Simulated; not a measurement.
# OsRu as a host for H

Level of theory: DFT r2SCAN, scalar-relativistic, plane waves, PAW.

Plane waves to 500 eV, a k mesh through Γ of 12×12×8 on the computed 2-atom cell and Gaussian smearing (0.10 eV); no spin polarisation for the host; each changed cell takes a mesh and smearing chosen by its own gap and starts from the host's moments or customary ones, or runs without spin. Cells and atoms are relaxed to the nearest stationary point that keeps the symmetry of their start (forces under 0.02 to 0.04 eV/Å, stress under 0.1 to 0.2 GPa); energies are at zero smearing, without zero-point or thermal terms.

Relaxed host (gap on the mesh 0 eV):

```
Ru Os
1.0
     2.71906    0.00000    0.00000
    -1.35953    2.35477    0.00000
     0.00000    0.00000    4.29594
Ru Os
1 1
Direct
  0.33333 0.66667 0.00000
  0.66667 0.33333 0.50000
```

Cases: (1) 2 H in a 1×1×1 repeat of the cell, at (0.000 0.000 0.278), (0.000 0.000 0.722) in fractions of that repeat, 1.84 Å from the nearest atom of the relaxed host; (2) 1 H in a 1×1×1 repeat of the cell, at (0.333 0.667 0.500) in fractions of that repeat, 1.57 Å from the nearest atom of the relaxed host; (3) 1 H in a 2×2×1 repeat of the cell, at (0.000 0.000 0.278) in fractions of that repeat, 1.84 Å from the nearest atom of the relaxed host; (4) 1 H in a 2×2×1 repeat of the cell, at (0.167 0.333 0.500) in fractions of that repeat, 1.57 Å from the nearest atom of the relaxed host.

Q: Give the energy per H taken from half an H2 molecule (negative: uptake is favourable), the swelling and the final surroundings.

A:
```
case formula energy per H (eV)  ΔV (%) principal strains (%) nearest host atoms of the first H
   1   H2OsRu               0.74   +16.0         +7.8 +3.7 +3.7               6 (OsRu) from 1.99 Å
   2    HOsRu               1.63   +14.2         +6.5 +6.5 +0.6                 3 (Os) from 1.67 Å
   3  HOs4Ru4               0.58    +1.9         +0.8 +0.8 +0.3               6 (OsRu) from 1.92 Å
   4  HOs4Ru4               1.45    +3.5         +1.8 +1.8 -0.2                 3 (Os) from 1.71 Å
```

Each ion keeps what symmetry its start has, so a lower place off a symmetric site can be missed, above all for H.

Relaxed structure of case 3, the lowest per ion:

Space group P3m1 (No. 156). a = 5.481 Å, b = 5.481 Å, c = 4.310 Å, α = 90.00°, β = 90.00°, γ = 120.00°
```json
{"atom": "Ru", "site": "3d", "symmetry": ".m.", "x": "0.1701", "y": "0.3403", "z": "0.0009"}
{"atom": "Ru", "site": "1c", "symmetry": "3m.", "x": "0.6667", "y": "0.3333", "z": "0.0054"}
{"atom": "Os", "site": "3d", "symmetry": ".m.", "x": "0.3416", "y": "0.1708", "z": "0.5075"}
{"atom": "Os", "site": "1b", "symmetry": "3m.", "x": "0.3333", "y": "0.6667", "z": "0.5037"}
{"atom": "H", "site": "1a", "symmetry": "3m.", "x": "0.0000", "y": "0.0000", "z": "0.2434"}
```

Spin-orbit coupling is left out.

Cost: 5 runs of about 14 core-minutes in all, on Arm Neoverse V1 (shared hosts).